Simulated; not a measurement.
Crystal: TiSi2.

```xyz
6
Lattice="0.0000 4.1175 4.2629 2.3895 0.0000 4.2629 2.3895 4.1175 0.0000" Properties=species:S:1:pos:R:3 pbc="T T T"
Ti    3.5843    6.1763    6.3943
Ti    2.3895    4.1175    4.2629
Si    1.1948    3.3975    2.1314
Si    1.1948    0.7200    2.1314
Si    2.3895    1.3387    4.2629
Si    2.3895    6.8963    4.2629
```

The cell is a database's computed one.

Base run:

| Item | Value |
| --- | --- |
| Program | unnamed code |
| Functional | PBEsol |
| Potentials or basis | all-electron LAPW, scalar-relativistic |
| Cutoff | 238 eV (chosen from the basis error) |
| Basis error allowed | 0.001 eV/atom |
| k mesh | 7 × 7 × 7 |
| Occupations | fermi-dirac, width 0.05 eV |
| Spin | no spin polarisation |

Its results: pressure -2.0 GPa; largest force 0.048 eV/Å.

Problem. After a change of settings the same cell gave: pressure -0.2 GPa; largest force 0.016 eV/Å. Which change was it?
A. functional from PBEsol to r2SCAN; basis error allowed from 0.001 eV/atom to 0.002 eV/atom
B. basis error allowed from 0.001 eV/atom to 0.002 eV/atom
C. functional from PBEsol to LDA; basis error allowed from 0.001 eV/atom to 0.002 eV/atom

Solution. A.

Runs at the PBE level aren't shown here.

Wall time of the runs with 6 atoms in the input: PBEsol single point, 15 s; LDA band structure, 19 s; PBEsol band structure, 20 s; r2SCAN band structure, 22 s. They ran on 4 threads of Arm Neoverse V1 or Arm Neoverse V2. Each time covers all that its run computed. The hosts were shared, and the program was a development build.
